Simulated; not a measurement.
The cell is Ba2ZrS4 (I4/mmm) from a database structure; cell and atoms were relaxed with r2SCAN. Space group I4/mmm (No. 139), tetragonal; conventional cell a = 4.982 Å, c = 15.820 Å, 28.05 Å³ an atom. Ba is surrounded by 9 S at 3.09–3.54 Å; Zr is surrounded by 6 S at 2.49–2.58 Å; S is surrounded by 2 Zr at 2.49 Å and 4 Ba at 3.35 Å; S is surrounded by 1 Zr at 2.58 Å and 5 Ba at 3.09–3.54 Å.

```
CELL_PARAMETERS angstrom
-2.49121 2.49121 7.91017
2.49121 -2.49121 7.91017
2.49121 2.49121 -7.91017
ATOMIC_POSITIONS crystal
Ba 0.64180 0.64180 0.00000
Ba 0.35820 0.35820 0.00000
Zr 0.00000 0.00000 0.00000
S 0.50000 0.00000 0.50000
S 0.00000 0.50000 0.50000
S 0.83683 0.83683 0.00000
S 0.16317 0.16317 0.00000
```

The questions ask for values computed with an electronic-structure code on this geometry. No spin polarisation and no zero-point or thermal motion.

Given (8×8×8 mesh): r2SCAN gives an indirect gap of 0.92 eV, from X to Γ; the least direct gap is 1.09 eV at Γ. A second conduction valley, at M, lies only 6 meV higher, so their order isn't settled.

Problem. What does PBE give for the gap (8×8×8 mesh)?

Solution. PBE gives an indirect gap of 0.62 eV, from X to Γ; the least direct gap is 0.77 eV at Γ. A second conduction valley, at M, lies only 6 meV higher, so their order isn't settled. The gap differs by -0.30 eV from r2SCAN's.

Problem. Estimate the gap with HSE06 on 4×4×4.

Solution. With HSE06 the valence top lies at X and the conduction bottom at Γ, 1.37 eV higher; the smallest vertical gap, at Γ, is 1.56 eV. A second conduction valley, at M, lies only 7 meV higher, so their order isn't settled. The gap differs by +0.45 eV from r2SCAN's.

Problem. How strongly does the crystal screen a field with clamped ions (PBE)?

Solution. ε∞: 7.55 along x and y, 6.54 along z. Born charges, averaged over directions: Ba +2.76, Zr +7.12, S -3.37 to -2.94 e.

Problem. What fraction of exact exchange does the dielectric-dependent hybrid take (1/ε∞ of PBE, averaged over directions)?

Solution. 0.138.

Problem. Relaxed again with PBEsol, is the cell stable at the zone centre, and where do its optical modes lie?

Solution. All optical modes at Γ are real, from 18 to 371 cm⁻¹ without the longitudinal term; this says nothing of other wave vectors. With the long-range field the highest mode reaches 435 cm⁻¹. By the program's warning the force constants, and with them frequencies and ε⁰, aren't converged on this mesh.

The runs are scalar-relativistic, without spin-orbit coupling.

Cost: 9 timed runs behind this needed 3.9 s to 3.5 min of wall time each (median 17 s), on 4 threads of AMD EPYC 9R45 (Zen 5). For example: PBE band structure (7 atoms), 3.9 s; PBEsol relaxation (7 atoms), 5.3 s; r2SCAN single point (7 atoms), 5.4 s; r2SCAN relaxation (7 atoms), 17 s; HSE06 single point (7 atoms), 1.7 min; PBEsol phonon run, 3.5 min. Launch command: `dft run input.yaml --threads 4 --pin off --max-ram 7372MiB --backend cpu --events-out ev --progress --plain --runs-dir out`. The times give a sense of scale, and aren't a controlled comparison. The hosts were shared with other jobs. The program was a development build.
